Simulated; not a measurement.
Crystal: FePbO3.

```xyz
5
Lattice="3.9475 0.0000 0.0000 0.0000 3.9475 0.0000 0.0000 0.0000 3.9475" Properties=species:S:1:pos:R:3 pbc="T T T"
Pb    0.0000    0.0000    0.0000
Fe    1.9738    1.9738    1.9738
O     0.0000    1.9738    1.9738
O     1.9738    0.0000    1.9738
O     1.9738    1.9738    0.0000
```

Measurements of this composition are mostly on another form, of space group No. 63.

Base run:

| Item | Value |
| --- | --- |
| Program | unnamed code |
| Functional | PBEsol |
| Potentials or basis | built-in PAW |
| Cutoff | 420 eV (not typed: the program's choice for these potentials) |
| k mesh | 6 × 6 × 6 |
| Occupations | fermi-dirac, width 0.05 eV |
| Spin | collinear spin, ferromagnetic start |
| Starting moments | [0.0, 4.5, 0.0, 0.0, 0.0] μB |
| Fixed moment | 4.5 μB |

Its results: pressure -9.3 GPa; site moments Pb +0.03; Fe +3.21; O +0.29 μB.

Task: After a change of settings the same cell gave: pressure 2.6 GPa; site moments Pb +0.03; Fe +3.78; O +0.56 μB. Which change was it?
A. fixed moment from 4.5 μB to 6 μB; moments at the start from [0.0, 4.5, 0.0, 0.0, 0.0] to [0.0, 6.0, 0.0, 0.0, 0.0]
B. fixed moment from 4.5 μB to 3.8 μB; moments at the start from [0.0, 4.5, 0.0, 0.0, 0.0] to [0.0, 3.8, 0.0, 0.0, 0.0]
C. fixed moment from 4.5 μB to 1.5 μB; moments at the start from [0.0, 4.5, 0.0, 0.0, 0.0] to [0.0, 1.5, 0.0, 0.0, 0.0]
D. fixed moment from 4.5 μB to 3 μB; moments at the start from [0.0, 4.5, 0.0, 0.0, 0.0] to [0.0, 3.0, 0.0, 0.0, 0.0]

Result: A.

Caveats: the total moment is fixed, so each spin has its own Fermi level; a cell with one magnetic atom can't hold antiferromagnetic order, which such compounds often take; the PAW data sets come from PBE, with cores solved anew for the run's functional, which leaves a small shift of forces and pressure; the thresholds are loose for stress.

Run times: 7 timed runs behind this (PBEsol single point; inputs of 5 atoms) needed 3.5 to 5.4 s of wall time each (median 4.5 s), on 2 threads of Arm Neoverse V2. Launch command: `dft run input.yaml --threads 2 --pin off --max-ram 5632MiB --backend cpu --events-out ev --progress --plain --runs-dir out`. The hosts were shared, so the times are rough. The program was a development build.
